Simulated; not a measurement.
Clean, relaxed (111) surface of AlAs, space group F-43m (No. 216) (top face towards +c; atoms held fixed, by place in the list: 1, 2, 3, 4, 5, 6, 7, 8, 9, 10, 11, 12):

```
CELL_PARAMETERS angstrom
8.01039 0.00000 0.00000
-4.00519 6.93720 0.00000
0.00000 0.00000 24.35801
ATOMIC_POSITIONS crystal
As 0.50000 0.00000 0.34896
As 0.50000 0.50000 0.34896
As 0.00000 0.00000 0.34896
As 0.00000 0.50000 0.34896
Al 0.16667 0.83333 0.38253
Al 0.16667 0.33333 0.38253
Al 0.66667 0.83333 0.38253
Al 0.66667 0.33333 0.38253
As 0.66667 0.83333 0.48322
As 0.66667 0.33333 0.48322
As 0.16667 0.83333 0.48322
As 0.16667 0.33333 0.48322
Al 0.33333 0.66667 0.51361
Al 0.33333 0.16667 0.51361
Al 0.83333 0.66667 0.51361
Al 0.83333 0.16667 0.51361
As 0.83333 0.66667 0.61914
As 0.83333 0.16667 0.61914
As 0.33333 0.66667 0.61914
As 0.33333 0.16667 0.61914
Al 0.50000 0.50000 0.64791
Al 0.50000 0.00000 0.64791
Al 0.00000 0.50000 0.64791
Al 0.00000 0.00000 0.64791
```

All numbers below come from DFT PBE+D3(BJ), scalar-relativistic, plane waves, PAW. Settings: cutoff 420 eV, Γ-centred mesh 6×6×1 on the computed 24-atom cell, Gaussian smearing of 0.05 eV; no spin polarisation. A dipole correction removes the field between periodic images along c.

With the adsorbate the run is spin-polarised, so any moments that the slab's own atoms take up count into E_ads.

E_ads counts from the clean slab and the free adsorbate (spin-polarised where it has unpaired electrons); negative means bound. With the adsorbate the cell is lengthened along c to keep the vacuum.

Question: Br (atom) is put at the top (Al) at (0.50, 0.50) site, one adsorbate per 55.6 Å². What structure does it relax to?

Answer: E_ads = -4.61 eV. Contacts: Br–Al 2.30 Å.

```xyz
25
Lattice="8.0104 0.0000 0.0000 -4.0052 6.9372 0.0000 0.0000 0.0000 26.3580" Properties=species:S:1:pos:R:3 pbc="T T T"
As    4.0052    0.0000    8.5000
As    2.0026    3.4686    8.5000
As    0.0000    0.0000    8.5000
As   -2.0026    3.4686    8.5000
Al   -2.0026    5.7810    9.3176
Al    0.0000    2.3124    9.3176
Al    2.0026    5.7810    9.3176
Al    4.0052    2.3124    9.3176
As    2.0026    5.7810   11.7702
As    4.0052    2.3124   11.7702
As   -2.0026    5.7810   11.7702
As    0.0000    2.3124   11.7702
Al   -0.0020    4.6260   12.5232
Al    2.0026    1.1538   12.5232
Al    4.0072    4.6260   12.5232
Al    6.0078    1.1562   12.5247
As    3.9503    4.5931   15.0739
As    6.0078    1.1562   15.1145
As    0.0549    4.5931   15.0739
As    2.0026    1.2196   15.0739
Al    2.0026    3.4686   16.0534
Al    3.9736   -0.0182   15.6738
Al   -2.0026    3.5051   15.6738
Al    0.0316   -0.0182   15.6738
Br    2.0026    3.4686   18.3505
```

Each end is the local minimum or symmetric point that its start leads to. This ideal cut is polar: the work functions of its two faces differ by 2.6 eV. Real polar faces reconstruct or get covered, and then bind electron donors or acceptors far more weakly. The slab is only 7.4 Å thick, so the energies aren't converged with thickness.

Wall time of the runs, where recorded: PBE+D3(BJ) cell relaxation (2 atoms), 1.8 s; PBE+D3(BJ) single point, 5.8 min; PBE+D3(BJ) relaxation (3 runs, 24 to 25 atoms), 2.3 to 10 min each. They ran on 4 threads of various AMD EPYC and Arm Neoverse processors (where recorded). Launch command of the longest: `dft run input.yaml --threads 4 --pin off --max-ram 10240MiB --backend cpu --events-out ev --progress --plain --runs-dir out`. This isn't a like-for-like benchmark. Some hosts were shared, so the times are rough. The program was a development build.
